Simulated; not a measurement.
Ho, 2 atoms in the cell. Symmetry: P6_3/mmc, No. 194, hexagonal system. Conventional cell: a = 3.577 Å, b = 3.577 Å, c = 5.616 Å, α = 90.00°, β = 90.00°, γ = 120.00°. Ho (site symmetry -6m2) has 12 Ho at 3.49 to 3.58 Å as nearest neighbours. 

| Property | Result |
| --- | --- |
| Program | unnamed code |
| Task | band structure |
| Functional | PBE |
| Potentials or basis | built-in PAW earlier set |
| Cutoff | 740 eV (not typed: the program's choice for these potentials) |
| k mesh | 9 × 9 × 5 |
| Occupations | fermi-dirac, width 0.05 eV |
| Spin | collinear spin, ferromagnetic start |
| Starting moments | [4.0, 4.0] μB |
| Path | [["G", "M", "K", "G", "A", "L", "H", "A"], ["L", "M"], ["K", "H"]] |
| Points for each segment of the path | 14 |

Potentials or basis: built-in PAW earlier set.

The run is started by

```sh
$ dft run input.yaml --threads 2 --pin off --max-ram 5632MiB --backend cpu --events-out ev --progress --plain --runs-dir out
```

Hardware: 2 threads of Intel(R) Xeon(R) Platinum 8488C (Sapphire Rapids), on a shared host.

Problem. Estimate the wall time of this run.

Solution. Run time: 68 s on 2 threads of Intel(R) Xeon(R) Platinum 8488C (Sapphire Rapids), on a shared host, peak memory 0.8 GiB. Counts: scf iterations 36, plane waves 2827, k points 73, bands 27.
